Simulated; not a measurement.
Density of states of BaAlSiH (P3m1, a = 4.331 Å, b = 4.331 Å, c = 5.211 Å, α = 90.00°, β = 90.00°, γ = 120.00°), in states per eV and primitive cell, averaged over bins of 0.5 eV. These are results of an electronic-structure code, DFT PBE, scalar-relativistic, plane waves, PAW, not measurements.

Cutoff 420 eV; k points 6×6×6 on the computed 4-atom cell (Γ-centred); Gaussian smearing, width 0.02 eV; no spin polarisation.

The cell is relaxed at this level. The states (both spins) are summed by tetrahedra on a 9×9×9 mesh at the self-consistent density. Energies are bin centres; the table starts no lower than −8 eV and ends at 6 eV, or lower where the solved bands end.

The gap is 0.74 eV at this level, with the zero inside it.

```
E − E_F (eV) total Si 3p Al 3p H 1s Si 3s Al 3s
       -7.80   1.28   0.06   0.18  0.05   0.58   0.27
       -7.30   1.59   0.07   0.35  0.05   0.82   0.21
       -6.80   0.16   0.00   0.04  0.00   0.09   0.01
       -6.30   0.00   0.00   0.00  0.00   0.00   0.00
       -5.80   1.42   0.27   0.15  0.36   0.13   0.38
       -5.30   1.53   0.18   0.26  0.51   0.21   0.22
       -4.80   1.00   0.05   0.20  0.44   0.15   0.05
       -4.30   0.05   0.00   0.01  0.03   0.01   0.00
       -3.80   0.00   0.00   0.00  0.00   0.00   0.00
       -3.30   2.43   0.75   0.71  0.59   0.03   0.16
       -2.80   1.15   0.47   0.35  0.13   0.03   0.10
       -2.30   1.41   0.69   0.50  0.04   0.03   0.07
       -1.80   1.72   0.92   0.62  0.02   0.02   0.05
       -1.30   1.35   0.82   0.33  0.03   0.02   0.02
       -0.80   3.90   2.69   0.31  0.27   0.03   0.03
       -0.30   0.04   0.02   0.00  0.01   0.00   0.00
        0.20   0.01   0.00   0.00  0.00   0.00   0.00
        0.70   0.61   0.07   0.21  0.02   0.04   0.03
        1.20   1.40   0.16   0.43  0.05   0.09   0.10
        1.70   1.70   0.23   0.45  0.04   0.12   0.17
        2.20   2.66   0.26   0.57  0.10   0.16   0.22
        2.70   2.81   0.25   0.48  0.08   0.11   0.15
        3.20   3.29   0.27   0.43  0.08   0.11   0.15
        3.70   3.44   0.30   0.44  0.06   0.09   0.14
        4.20   2.51   0.25   0.30  0.03   0.07   0.12
        4.70   2.56   0.23   0.28  0.02   0.07   0.11
        5.20   2.96   0.24   0.30  0.04   0.06   0.11
```

The columns after the total are the main Löwdin projections on the occupied valence shells of the potentials; 3 others are left out. The rest of the total lies in those, in shells that are empty in the free atom, which aren't projected, and between the atoms.

Spin-orbit coupling is left out, which matters for the bands of heavy elements.

Whether BaAlSiH exists in this form wasn't checked.

Timing: 5 timed runs behind this took 1.4 to 71 s of wall time each (median 3.5 s), on one thread of Arm Neoverse V1 (where recorded). Of these: PBE single point, 71 s. Launch command of the longest: `dft run input.yaml --threads 1 --pin off --max-ram 2560MiB --backend cpu --events-out ev --progress --plain --runs-dir out`. Some hosts were shared, so the times are rough. The program was a development build.
